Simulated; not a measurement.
Electric field gradients in NaYS₂

```
Na Y S
1.0
     1.98020    1.14327    6.62233
    -1.98020    1.14327    6.62233
     0.00000   -2.28654    6.62233
Na Y S
1 1 2
Direct
  0.00000 0.00000 0.00000
  0.50000 0.50000 0.50000
  0.24260 0.24260 0.24260
  0.75740 0.75740 0.75740
```

Atoms are numbered in the order listed.

The structure is an experimental refinement, used without relaxation.

Levels of theory: DFT, PBE, all-electron PAW with datasets made for the crystal, scalar-relativistic; DFT, PBE, PAW with the program's default frozen-core files, scalar-relativistic.

For the crystal-made all-electron datasets (AE datasets): a Γ-centred 9×9×9 k mesh, Fermi–Dirac smearing of 0.03 eV, cutoff 220 eV (chosen by the program for this cell), no spin polarisation. PAW takes a cutoff of 420 eV at this cell. The runs share mesh, smearing and spin set-up.

No spin–orbit coupling: at heavy atoms the gradients can be off by tens of per cent for that reason.

Vzz is the principal value of largest size of the traceless field-gradient tensor, in 10²¹ V/m², and η = (Vxx − Vyy)/Vzz with |Vzz| ≥ |Vyy| ≥ |Vxx|.

```
site  site symmetry  Vzz (η), AE datasets      Vzz (η), PAW
 Na1            -3m      -0.17 (η = 0.00)  -0.16 (η = 0.00)
  Y2            -3m       1.42 (η = 0.00)   1.43 (η = 0.00)
  S3             3m       0.01 (η = 0.00)   0.01 (η = 0.00)
```

Time and hardware: of two timed runs behind this (inputs of 4 atoms), the shorter took 26 s of wall time and the longer 33 s, on one thread (processor not recorded). The program was a development build.
